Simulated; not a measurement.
## VH: checking dH/dP = V

Computed with DFT PBE, scalar-relativistic, plane waves, PAW. (420 eV cutoff, 18×18×18 k-mesh, Gaussian smearing of 0.10 eV, no spin polarisation)

Starting point, cell and atoms relaxed:

```yaml
crystal:
  lattice:
    - [0.00000, 1.97177, 1.97177]
    - [1.97177, 0.00000, 1.97177]
    - [1.97177, 1.97177, 0.00000]
  atoms:
    - { symbol: V, position: [0.00000, 0.00000, 0.00000] }
    - { symbol: H, position: [0.50000, 0.50000, 0.50000] }
```

Cell and atoms were relaxed at each target pressure within the start's symmetry (Fm-3m), at zero temperature; other phases can be more stable under pressure. H = E + PV with P the target; E is the free energy at the smearing used, whose derivative the pressure is, per atom and counted from zero pressure. The mesh named is that at zero pressure; some other pressures ran on another.

| P (GPa) | V (Å³/atom) | E − E0 (meV) | H − H0 (meV) |
| --- | --- | --- | --- |
| 0 | 7.666 | 0.0 | 0.0 |
| 1 | 7.628 | 0.1 | 47.7 |
| 4 | 7.517 | 1.8 | 189.5 |
| 12 | 7.261 | 14.4 | 558.3 |
| 25 | 6.916 | 53.7 | 1132.9 |
| 50 | 6.421 | 168.2 | 2172.1 |
| 90 | 5.861 | 408.3 | 3700.7 |

Question: Thermodynamics gives dH/dP = V along a relaxed path. Integrate V over P by the trapezoid rule and compare with the computed enthalpies.

Answer: With 1 eV/Å³ = 160.22 GPa, each step adds the mean volume times ΔP / 160.22:
```csv
P (GPa),∫V dP (meV),H − H0 (meV),difference (meV)
1,47.7,47.7,0.0
4,189.5,189.5,0.0
12,558.5,558.3,0.2
25,1133.7,1132.9,0.8
50,2174.3,2172.1,2.2
90,3707.5,3700.7,6.7
```

V(P) curves upward, so the trapezoid rule runs high; integrating a smooth curve through the same points puts that excess at about 7.0 meV at 90 GPa, against the 6.7 meV found.

Question: At 90 GPa, how much of the enthalpy change is stored energy and how much is the PV term?

Answer: E rises by 408 meV/atom and PV is 90 × 5.861 / 160.22 = 3292 meV/atom, so PV makes 89 % of ΔH. So between rival structures at high pressure a small difference in volume can outweigh the difference in energy: 1 % of this volume is worth 32.9 meV/atom at this pressure.

Question: What bulk modulus do the lowest pressures give?

Answer: From the pressures that the runs reached, -1.00 GPa (7.705 Å³) and 1.00 GPa (7.628 Å³), B = −ΔP/Δln V = 2.00 / 0.0101 = 198 GPa, a mean over that range.

Run times: 8 of the runs behind this (inputs of 2 atoms) needed 3.9 to 16 s of wall time each (median 14 s), on 1 to 2 threads of Arm Neoverse V2 (where recorded). Among them: PBE cell relaxation, 3.9 s on 2 threads. Some hosts were shared with other jobs. The program was a development build.
